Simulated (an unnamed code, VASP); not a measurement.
**LiHF2: VASP beside the unnamed code**

Contents of INCAR:

```
SYSTEM = LiHF2
PREC = Accurate
ENCUT = 520
EDIFF = 1E-7
ISMEAR = -1
SIGMA = 0.05
LREAL = .False.
LASPH = .True.
NELM = 60
ALGO = Normal
ISIF = 2
LWAVE = .False.
LCHARG = .False.
GGA = PE
NBANDS = 17
```

KPOINTS

```
Automatic mesh
0
Gamma
  11 11 11
  0 0 0
```

The input POSCAR:

```
LiHF2
1.0
    1.4862882168      0.8581089021      4.4241517444
   -1.4862882168      0.8581089021      4.4241517444
    0.0000000000     -1.7162178042      4.4241517444
F Li H
2 1 1
Direct
    0.5866981200      0.5866981200      0.5866981200
    0.4133018800      0.4133018800      0.4133018800
    0.0000000000      0.0000000000      0.0000000000
    0.5000000000      0.5000000000      0.5000000000
```

File input.yaml:

```yaml
crystal:
  lattice:
    - [1.4862882168, 0.8581089021, 4.4241517444]
    - [-1.4862882168, 0.8581089021, 4.4241517444]
    - [0.0, -1.7162178042, 4.4241517444]
  atoms:
    - { symbol: F, position: [0.58669812, 0.58669812, 0.58669812] }
    - { symbol: F, position: [0.41330188, 0.41330188, 0.41330188] }
    - { symbol: Li, position: [0.0, 0.0, 0.0] }
    - { symbol: H, position: [0.5, 0.5, 0.5] }
hamiltonian:
  xc: pbe
  pseudopotentials: { kind: paw }
kpoints:
  mp_grid: { grid: [11, 11, 11] }
scf:
  occupations: { method: fermi_dirac, width: 0.05 }
output:
  forces: true
  stress: true
  eigenvalues: true
```

Change from the starting cell: volume scaled by 1.04.

Alike in both runs: task single point; functional PBE; k mesh 11 × 11 × 11; occupations fermi-dirac, width 0.05 eV; no spin polarisation.

|  | VASP | unnamed code |
| --- | --- | --- |
| version | VASP 6.6.1 | unnamed code |
| potentials or method | VASP PAW PBE potentials, release 64 (F, Li_sv, H) | unnamed-code PAW |
| plane-wave cutoff (eV) | 520 | 420 |
| valence electrons in the cell | 18 | 18 |

|  | VASP | unnamed code | unnamed code less VASP |
| --- | --- | --- | --- |
| gap on the k mesh at the Fermi level (eV) | 8.21 | 8.23 | +0.022 |
| least direct gap on the mesh (eV) | 8.40 | 8.42 | +0.022 |
| rms of the force components (eV/Å) | 0.061 | 0.087 | +0.0264 |

Atom by atom the forces differ by 0.026 eV/Å (rms over components).

Caveats: an odd mesh through Γ misses points on the zone boundary, where band edges often lie (VASP); odd divisions of the mesh miss points on the zone boundary, where band edges often lie, so the gap on the mesh can be too wide (unnamed code).

How long it took:

- unnamed code: 1.4 s of wall time on 2 threads of an Arm Neoverse V2, started by `dft run input.yaml --threads 2 --pin off --max-ram 5120MiB --backend cpu --events-out ev --progress --plain --runs-dir out`.

Each run was timed once on a shared host, so it is rough. A run may also have computed things that aren't shown. The unnamed code was a development build.
